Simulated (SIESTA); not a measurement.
Runs of SIESTA 5.4.2 on SiO2. Symmetry: R32, No. 155, trigonal system. The conventional cell has a = 7.951 Å, b = 7.951 Å, c = 7.850 Å, α = 90.00°, β = 90.00°, γ = 120.00°. Si (site symmetry 2) has 4 O at 1.61 to 1.62 Å as nearest neighbours. O (site symmetry 2) is surrounded by 2 Si at 1.61 Å. O (site symmetry 2) is surrounded by 2 Si at 1.62 Å. The cell comes from a database or a generator and needn't be the stable form of this composition.

```csv
task,level,potentials or basis,k mesh,gap on the mesh (eV),pressure (GPa),V0 of scaled cells (Å³/atom),B0 (GPa),largest force (eV/Å)
band structure,PBEsol,"PseudoDojo 0.4 standard (PBEsol files), DZP (energy shift 0.003 Ry)",5 × 5 × 5,6.44,4.0,-,-,(a)
equation of state,LDA,"PseudoDojo 0.4 standard (LDA files), DZP (energy shift 0.003 Ry)",4 × 4 × 4,-,-,15.91,145,-
equation of state,PBEsol,"PseudoDojo 0.4 standard (PBEsol files), DZP (energy shift 0.003 Ry)",4 × 4 × 4,-,-,16.37,137,-
band structure,LDA,"PseudoDojo 0.4 standard (LDA files), DZP (energy shift 0.003 Ry)",5 × 5 × 5,6.38,0.0,-,-,(b)
```

Alike in all rows: no spin polarisation; cell as given; smearing fermi-dirac 0.05 eV; grid cutoff 800 Ry; energy shift 0.003 Ry.

Task: Fill in the values left out.

Result: (a) 0.73; (b) 0.33.

Caveats: the basis of atomic orbitals isn't converged, which shifts pressures, moduli and gaps; the cell was scaled at fixed shape and fractional positions, which overstates the stiffness of a crystal with free parameters, most of all of layers and chains (some runs).

A k mesh can miss the band edges.

Not every run made on this cell is shown here.

Wall times with 9 atoms in the input: LDA band structure, 85 s; PBEsol band structure, 91 s; PBEsol equation of state, 9.8 min; LDA equation of state, 10 min. They ran on one thread of Arm Neoverse V1 or Arm Neoverse V2. This isn't a like-for-like benchmark. The hosts were shared with other jobs.
